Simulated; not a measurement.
Defects and dopants in ZrO2

Calculated with a plane-wave PAW code (scalar-relativistic, PAW set soft_2), not measured. The host crystal, relaxed (Kohn–Sham gap 3.65 eV):

```
Zr O
1.0
     5.18957    0.00000   -0.01199
     0.00000    5.24208    0.00000
    -0.89213    0.00000    5.30374
Zr O
4 8
Direct
  0.72423 0.95621 0.78997
  0.72423 0.54379 0.28997
  0.27577 0.45621 0.71003
  0.27577 0.04379 0.21003
  0.06498 0.17365 0.85000
  0.06498 0.32635 0.35000
  0.54902 0.25675 0.02447
  0.45098 0.75675 0.47553
  0.54902 0.24325 0.52447
  0.45098 0.74325 0.97553
  0.93502 0.67365 0.65000
  0.93502 0.82635 0.15000
```

Atoms are relaxed in small periodic supercells at the host's cell. Formation energies are those of the neutral defect, with atoms from and to the elements' standard states and no corrections; they are left out where an element with a U changes, an open 4f shell is known to end too high at times, atoms moved far or the cell holds a carrier in a band. Distances are those to the atoms of the nearest element, out to 1.25 times the shortest (mean and range); atoms of other elements can lie among them. They are left out where the atom moved off its site or the cell is too small to hold the shell. Moments under 0.05 μB aren't shown.

| defect | method | host atoms | formation energy (eV) | moment on the added atom (μB) | nearest element, host → defect (Å) | notes |
| --- | --- | --- | --- | --- | --- | --- |
| Gd on a Zr site | PBE | 24 | – | ? | ? | a c e |
| Lu on a Zr site | PBE | 24 | – | – | 7 O: 2.17 (2.06 to 2.30) → 2.25 (2.16 to 2.34) | d e |
| Ta on a Zr site | PBE | 24 | – | 0.21 | 7 O: 2.17 (2.06 to 2.30) → 2.12 (2.00 to 2.25) | e |
| O vacancy | PBE | 24 | 6.07 | – | 3 Zr: 2.10 (2.06 to 2.17) → 2.10 (2.05 to 2.18) | b |
| Zr vacancy | PBE | 24 | – | – | 7 O: 2.17 (2.06 to 2.30) → 2.37 (2.26 to 2.45) | e |

Notes: a, Gd without a U keeps its half-filled shell, but its 4f levels lie too near the Fermi level; b, the moment set at the start was not kept; c, open f or d shells may hold a state above the lowest; d, state may not be the lowest; e, the neutral cell holds a carrier in a band of the host.

Q: What does the calculation give for the withheld row?

A: moment on the added atom (μB): 6.68; nearest element, host → defect (Å): 7 O: 2.17 (2.06 to 2.30) → 2.29 (2.19 to 2.37).

Caveats: one start alone; small cells.

Cost: 32 of the runs behind this took 1.3 s to 2.2 min of wall time each (median 29 s), on 8 threads of Arm Neoverse V1 or Arm Neoverse V2. For example: PBE single point (5 runs, 24 atoms), 1.3 to 2.2 s each; PBE cell relaxation (5 runs, 12 atoms), 20 to 29 s each; PBE relaxation (12 runs, 23 to 24 atoms), 17 s to 2.2 min each; PBE phonon run (5 runs), 85 s to 2.1 min each. Launch command: `dft run input.yaml --threads 8 --pin off --max-ram 16384MiB --backend cpu --events-out ev --progress --plain --runs-dir out`. Each time covers all that its run computed. The machines were shared, so the times are rough. The program was a development build.
